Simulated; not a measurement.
## YTl (Pm-3m): electronic heat capacity and spin susceptibility from the density of states

All numbers below come from an electronic-structure code, DFT PBE, scalar-relativistic, plane waves, PAW.

Settings: cutoff 420 eV, Γ-centred mesh 12×12×12 on the computed 2-atom cell, Gaussian smearing of 0.10 eV; no spin polarisation.

Relaxed cell: Pm-3m, a = 3.803 Å, b = 3.803 Å, c = 3.803 Å, α = 90.00°, β = 90.00°, γ = 90.00°, 2 atoms in the primitive cell. Whether it is the stable form of this composition wasn't checked.

The density of states at the Fermi level is 1.489 states/eV in the cell of 2 atoms (1 formula unit; both spins, tetrahedra on a 18×18×18 mesh).

What Sommerfeld coefficient and Pauli susceptibility does this give?

Per formula unit N(E_F) = 1.489 states/eV. γ = (π²/3) k_B² N(E_F) N_A = 2.357 mJ/(mol K²) per state/eV, so γ = 3.5 mJ/(mol K²), a mole of formula units. χ_P = μ_B² N(E_F) N_A = 3.23×10⁻⁵ emu/mol per state/eV gives 4.8×10⁻⁵ emu/mol. This is the bare band result: a measured γ of the same phase is as a rule larger by a factor 1 + λ from phonons and spin fluctuations, the spin part of χ is larger by the Stoner factor, and a measured χ also holds orbital and core terms. N(E_F) at one energy is sensitive to the mesh where the density of states has sharp peaks.

Spin-orbit coupling is left out, which matters for the bands of heavy elements.

A run of the PBE single point behind this (2 atoms in its input) needed 20 s of wall time on one thread of Arm Neoverse V1, with a peak memory of 0.38 GiB. Command: `dft run input.yaml --threads 1 --pin off --max-ram 2560MiB --backend cpu --events-out ev --progress --plain --runs-dir out`. The host was shared, so the time is rough. The program was a development build.
